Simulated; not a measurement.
# A series in volume per atom on InSb

Results calculated with an electronic-structure code, not measured. Periodic Kohn-Sham DFT of a crystal at fixed atoms; pressure and stress are positive in compression; the energy is the free energy less that of spherical unpolarised free atoms; site moments are those in the method's own spheres, positive along +z.

Cell of the first row (space group Pmmn, No. 59):
```
InSb
1.0
      5.2476     0.0000     0.0000
      0.0000     5.5954     0.0000
      0.0000     0.0000     3.0005
In Sb
2 2
Direct
  0.00000 0.00000 0.00000
  0.50000 0.50000 0.00000
  0.50000 0.00000 0.83500
  0.00000 0.50000 0.16500
```

Settings of every row: method frozen-core PAW; functional LDA; relativity scalar; k mesh 6x6x11; filling fermi-dirac; smearing width 0.08 eV; wave cutoff 420 eV; paw set soft_2.

Atom start moment: 0 on all atoms.

Limits: PAW files made with PBE; no spin-orbit coupling on heavy atoms.

```
row  volume per atom (Å³)  pressure (GPa)
  1                22.025          19.233
  2                22.494          16.395
  3                22.963          13.842
  4                23.197          12.663
  5                23.431          11.543
  6                23.666          10.481
  7                  23.9           9.472
  8                24.369               ?
  9                24.837           5.918
```

Question: what pressure should row 8 give?

Worked fit of pressure. Take u = (V_r/V)^(2/3) − 1 with V_r = 23.314 Å³ an atom, which is twice the finite (Eulerian) strain; such expansions in the strain, on which the Birch-Murnaghan equation of state is built, carry the rest volume and the bulk modulus. The shown rows have u = 0.03865, 0.02416, 0.01016, 0.00336, -0.00333, -0.00994, -0.01641, -0.04131. Least squares give pressure = 12.097 + 167.076 × u + 439.4 × u² + 382 × u³ GPa; a parabola predicts inner rows, each left out in turn, worse (root mean square 0.0062 against 0.002 GPa). The rows lie off it by 0.000, 0.000, 0.002, 0.000, -0.002, 0.002, 0.000, 0.000. The withheld row has u = -0.02907, so the fit gives 12.097 + 167.076 × (-0.02907) + 439.4 × (-0.02907)² + 382 × (-0.02907)³ = 7.602 GPa.

The calculation gave 7.603 GPa. The fit lies 0.001 GPa (0.0075 % of the column's range) below it, one unit of the last digit.

Time and hardware: 9 timed runs behind this (inputs of 4 atoms) took 12 to 56 s of wall time each (median 20 s), on one thread of various Arm Neoverse and Intel Xeon processors. Launch command: `dft run input.yaml --threads 1 --pin off --max-ram 6144MiB --backend cpu --events-out ev --progress --plain --runs-dir out`. The hosts were shared, and the program was a development build.
